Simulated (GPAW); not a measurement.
Input of a GPAW 26.7.0 run:

Contents of run.py:

```python
from ase.dft.bandgap import bandgap
from ase.io import read, write
from ase.units import GPa
from gpaw import GPAW, PW

atoms = read('Ag.cif')

calc = GPAW(mode=PW(1600),
            xc='LDA',
            kpts={'size': (11, 11, 11), 'gamma': True},
            occupations={'name': 'fermi-dirac', 'width': 0.05},
            setups='hgh',
            nbands=-10,
            convergence={'density': 1e-05, 'energy': 1e-05},
            maxiter=150,
            txt='gpaw.txt')
atoms.calc = calc
energy = atoms.get_potential_energy()
forces = atoms.get_forces()
stress = atoms.get_stress()
calc.write('gs.gpw')
write('result.traj', atoms)
print(f'Energy: {energy:.6f} eV')
print('Forces (eV/A):')
print(forces.round(4))
print('Stress (GPa):', (stress / GPa).round(3))
print('Fermi level:', round(calc.get_fermi_level(), 4), 'eV')
print(f'Gap: {bandgap(calc)[0]:.4f} eV, direct: {bandgap(calc, direct=True)[0]:.4f} eV')

path = atoms.cell.bandpath('GXWKGLUWLK,UX', npoints=80, eps=1e-4)
bs_calc = calc.fixed_density(kpts=path, symmetry='off', nbands=-17,
                             convergence={'bands': 'CBM+6.0', 'eigenstates': 1e-6}, txt='bands.txt')
bs = bs_calc.band_structure()
bs.write('bs.json')
print(f'Gap on the path: {bandgap(bs_calc)[0]:.4f} eV')
```

Ag.cif

```cif
data_Ag
_cell_length_a 2.88888475
_cell_length_b 2.88888475
_cell_length_c 2.88888475
_cell_angle_alpha 60.00000000
_cell_angle_beta 60.00000000
_cell_angle_gamma 60.00000000
_space_group_name_H-M_alt 'P1'
_space_group_name_Hall 'P 1'
_space_group_IT_number 1
loop_
_space_group_symop_operation_xyz
'x,y,z'
loop_
_atom_site_label
_atom_site_type_symbol
_atom_site_symmetry_multiplicity
_atom_site_Wyckoff_symbol
_atom_site_fract_x
_atom_site_fract_y
_atom_site_fract_z
_atom_site_occupancy
Ag1 Ag 1 a 0.0000000000 0.0000000000 0.0000000000 1
```

Potentials or basis: HGH pseudopotentials, pw.

Command:

```console
$ OMP_NUM_THREADS=1 python run.py
```

Question: Estimate the band gap along the path.

Answer: None (metal or under the smearing width).

Question: What does it give for the pressure?

Answer: -39.3 GPa.

Levels at the corners of the path, in eV from the Fermi level:
| point | band 1 | band 2 |
| --- | --- | --- |
| Γ | -6.63 | 17.68 |
| X | 3.53 | 6.47 |
| W | 6.85 | 6.85 |
| K | 5.27 | 6.08 |
| Γ | -6.63 | 17.68 |
| L | 0.65 | 3.04 |
| U | 5.27 | 6.08 |
| W | 6.85 | 6.85 |
| L | 0.65 | 3.04 |
| K | 5.27 | 6.08 |
| U | 5.27 | 6.08 |
| X | 3.53 | 6.47 |

Caveat: the pressure on the cell as given is tens of GPa; HGH potentials are hard and often keep d shells in the core, so these values are rough.

Cost: the LDA band structure behind this took 39 s on one thread of Arm Neoverse V1. The host was shared, so the time is rough.
